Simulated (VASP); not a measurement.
Cs2InAgCl6:

```xyz
10
Lattice="0.0000 5.2345 5.2345 5.2345 0.0000 5.2345 5.2345 5.2345 0.0000" Properties=species:S:1:pos:R:3 pbc="T T T"
Cs    7.8517    7.8517    7.8517
Cs    2.6172    2.6172    2.6172
In    0.0000    0.0000    0.0000
Ag    5.2345    5.2345    5.2345
Cl    5.2345    5.2345    7.9586
Cl    5.2345    5.2345    2.5104
Cl    5.2345    7.9586    5.2345
Cl    7.9586    5.2345    5.2345
Cl    5.2345    2.5104    5.2345
Cl    2.5104    5.2345    5.2345
```

Base run:

| Property | Result |
| --- | --- |
| Program | VASP 6.6.1 |
| Functional | PBEsol |
| Potentials or basis | VASP PAW PBE potentials, release 64 (Cs_sv, In_d, Ag, Cl) |
| Cutoff | 520 eV |
| k mesh | 4 × 4 × 4 |
| Occupations | fermi-dirac, width 0.05 eV |
| Spin | no spin polarisation |
| Hubbard terms | Ag d U = 2 eV |

Its results: band gap on the k mesh 1.34 eV, direct; pressure -0.3 GPa; largest force 0.301 eV/Å.

Task: The run is repeated on the same cell with these changes: hubbard terms from Ag d U = 2 eV to Ag d U = 5 eV. What comes out?

Result: Band gap on the k mesh 1.71 eV, direct; pressure -0.4 GPa; largest force 0.280 eV/Å.

Caveats: the PAW data sets were made with another functional, which shifts forces and pressure a little; spin-orbit coupling is left out, which moves the levels of the heavy elements.

Cost: of two timed runs behind this (PBEsol+U single point; inputs of 10 atoms), the shorter needed 3.5 min of wall time and the longer 3.6 min, on one MPI rank of Intel Xeon Platinum 8488C (Sapphire Rapids). Launch command: `mpirun -np 1 vasp_std > vasp.out`. The hosts were shared with other jobs.
